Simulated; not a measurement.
## Metals for narrow interconnects: the product ρλ

Plane-wave DFT, PBEsol, scalar-relativistic PAW potentials, cutoff 420 eV, no spin-orbit coupling; no spin polarisation. Relaxed crystals; Boltzmann transport at 300 K with one relaxation time τ for all states, on bands interpolated from the mesh shown (Fermi–Dirac smearing 0.15 eV in the self-consistent run).

| metal | k mesh | σ/τ xx, yy, zz (10²⁰ Ω⁻¹ m⁻¹ s⁻¹) | N(E_F) (states eV⁻¹ nm⁻³, both spins) |
| --- | --- | --- | --- |
| SnAu (P6_3/mmc) | 12×12×8 | 11.74, 11.74, 9.61 | 14.8 |
| InP₃ (R-3m) | 6×6×6 | 0.97, 0.97, 0.77 | 8.1 |
| TaC (Fm-3m) | 16×16×16 | 14.07, 14.07, 14.07 | 28.2 |
| W (Im-3m) | 20×20×20 | 12.48, 12.48, 12.48 | 28.0 |
| Ir (Fm-3m) | 20×20×20 | 23.52, 23.52, 23.52 | 63.1 |
| TiSi (Cmmm) | 10×6×10 | 4.94, 4.85, 8.67 | 40.1 |

Question: Get the Fermi velocity and ρλ of each, along its best-conducting axis, without knowing τ.

Answer: The trace of σ/τ is e²N(E_F)⟨v²⟩, which gives the root mean square velocity. With ρ = 1/((σ/τ)τ) and λ = vτ the time drops out: ρλ = v/(σ/τ).
```csv
metal,v (10⁵ m/s),ρλ (10⁻¹⁶ Ω m²)
Ir (Fm-3m),8.36,3.6
TiSi (Cmmm),5.36,6.2
TaC (Fm-3m),9.66,6.9
W (Im-3m),9.13,7.3
SnAu (P6_3/mmc),11.80,10.1
InP₃ (R-3m),4.56,47.0
```

ρλ measures the inverse of the Fermi surface's area in k space (1/(ρλ) = e²S_F/(12π³ħ) for an isotropic metal), not the velocity: slow d electrons on a large surface can match fast s electrons. Copper's value in the literature is about 6.7×10⁻¹⁶ Ω m².

Question: How much resistivity do surfaces and grain boundaries add in a square wire 10 nm wide, with diffuse surfaces, grains as wide as the wire and a reflection coefficient of 0.3?

Answer: In the common approximations to Fuchs–Sondheimer and Mayadas–Shatzkes, Δρ = ρλ [3(1 − p)/(4d) + 3R/(2D(1 − R))], with specularity p = 0, R = 0.3, and width d and grain size D both 10 nm, so Δρ = ρλ × 1.39×10⁸ m⁻¹: Ir (Fm-3m) 4.9 μΩ cm, TiSi (Cmmm) 8.6 μΩ cm, TaC (Fm-3m) 9.6 μΩ cm, W (Im-3m) 10.2 μΩ cm, SnAu (P6_3/mmc) 14.0 μΩ cm, InP₃ (R-3m) 65.5 μΩ cm. The rise is smallest in Ir (Fm-3m). The wire's resistivity is this plus the bulk value, which needs phonon and disorder scattering and wasn't computed, so a small ρλ is needed but not enough: a wire metal must also be stable, stay ordered and resist electromigration and oxidation. One τ for all states gives, as a rule, a lower ρλ than one λ would, by some tens of per cent where velocities vary over the Fermi surface, which flatters d metals against copper, and the values hang on the mesh; the best axis of an anisotropic metal needs oriented grains, and the mean velocity understates λ along it.

Spin-orbit coupling, left out, matters for the members with heavy elements.

Cost: about 45 core-minutes for the runs cited, on AMD EPYC 9R45 (Zen 5), Intel Xeon Platinum 8375C (Ice Lake), Intel Xeon 6975P-C (Granite Rapids) and other processors (shared hosts).